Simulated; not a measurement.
# TiP under changes of volume

One of the cells (18.905 Å³/atom); the others are scaled copies at fixed shape and fractional positions:

```
Ti P
1.0
     4.23391    0.00000    0.00000
    -2.11696    3.66667    0.00000
     0.00000    0.00000    4.87092
Ti P
2 2
Direct
  0.33333 0.66667 0.25000
  0.66667 0.33333 0.75000
  0.66667 0.33333 0.25000
  0.33333 0.66667 0.75000
```

The cell comes from a database or a generator and needn't be the stable form of this composition.

- Program: an electronic-structure code
- Functional: r2SCAN
- Potentials or basis: built-in PAW
- Cutoff: 500 eV (not typed: the program's choice for these potentials)
- k mesh: 7 × 7 × 6
- Occupations: fermi-dirac, width 0.05 eV
- Spin: no spin polarisation

| volume (Å³/atom) | energy over the lowest point (meV/atom) | pressure (GPa) |
| --- | --- | --- |
| 17.770 | 19.91 | 6.8 |
| 18.148 | 7.23 | 4.0 |
| 18.526 | 0.79 | 1.5 |
| 18.905 | 0.00 | -0.8 |
| 19.283 | 4.33 | -2.8 |
| 19.661 | 13.30 | -4.7 |
| 20.039 | ? | ? |

What does the run at 20.039 Å³/atom give?

Energy over the lowest point 26.46 meV/atom; pressure -6.4 GPa.

Worked out: A Birch-Murnaghan fit of order 3 (a polynomial in V^(-2/3)) to the other rows has its minimum at 18.77 Å³/atom with B0 = V·E''(V) = 111 GPa and B' = 3.9 at fixed shape and positions, which overstates the stiffness. It gives 26.47 meV/atom at 20.039 Å³/atom, against the run's 26.46, and -dE/dV = -6.4 GPa, against -6.4.

Energies are extrapolated to zero smearing.

Caveats: the PAW data sets come from PBE, with cores solved anew for the run's functional, which leaves a small shift of forces and pressure.

Time and hardware: 7 timed runs behind this (r2SCAN single point; inputs of 4 atoms) needed 3.9 to 5.4 s of wall time each (median 4.2 s), on 2 threads of Intel Xeon Platinum 8375C (Ice Lake). Launch command: `dft run input.yaml --threads 2 --pin off --max-ram 5632MiB --backend cpu --events-out ev --progress --plain --runs-dir out`. The hosts were shared, and the program was a development build.
